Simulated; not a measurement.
A plane-wave DFT run (scalar-relativistic PAW potentials unless the input names others): input and command.

```yaml
crystal:
  lattice:
    - [1.7834, -1.7834, 0.0]
    - [1.7834, 0.0, -1.7834]
    - [9.51158556, 5.94460722, 5.94460722]
  atoms:
    - { symbol: C, position: [0.48607986, 0.48607986, 0.2708666667] }
    - { symbol: C, position: [-0.06947014, -0.06947014, 0.1042] }
    - { symbol: C, position: [0.04162986, 0.04162986, 0.4375333333] }
    - { symbol: C, position: [0.15272986, 0.15272986, 0.7708666667] }
    - { symbol: C, position: [0.59717986, 0.59717986, 0.6042] }
    - { symbol: C, position: [-0.29172014, -0.29172014, 0.9375333333] }
    - { symbol: C, position: [0.40274236, 0.40274236, 0.3958666667] }
    - { symbol: C, position: [0.84719236, 0.84719236, 0.2292] }
    - { symbol: C, position: [-0.04170764, -0.04170764, 0.5625333333] }
    - { symbol: C, position: [0.06939236, 0.06939236, 0.8958666667] }
    - { symbol: C, position: [-0.48615764, -0.48615764, 0.7292] }
    - { symbol: C, position: [0.29164236, 0.29164236, 0.0625333333] }
basis:
  ecutwfc: 420
  ecutrho_ratio: 0
kpoints:
  mp_grid: { grid: [10, 10, 2] }
hamiltonian:
  xc: lda
scf:
  occupations: { method: gaussian, width: 0.05 }
  max_iter: 80
output:
  forces: true
  eigenvalues: true
  stress: true
```

```bash
dft run input.yaml --threads 2 --pin off --max-ram 5120MiB --backend cpu --events-out ev --progress --plain --runs-dir out
```

**Question.** What will the program do with this input?

**Answer.** The program refuses it, because of a density cutoff too low for products of the waves, which reach up to 4 times the waves' cutoff (basis.ecutrho_ratio: not typed → 0). Without that key it is accepted.

Abridged log:
```
Error: invalid value for `basis.ecutrho_ratio`: must be in [1, 1024]; got 0
```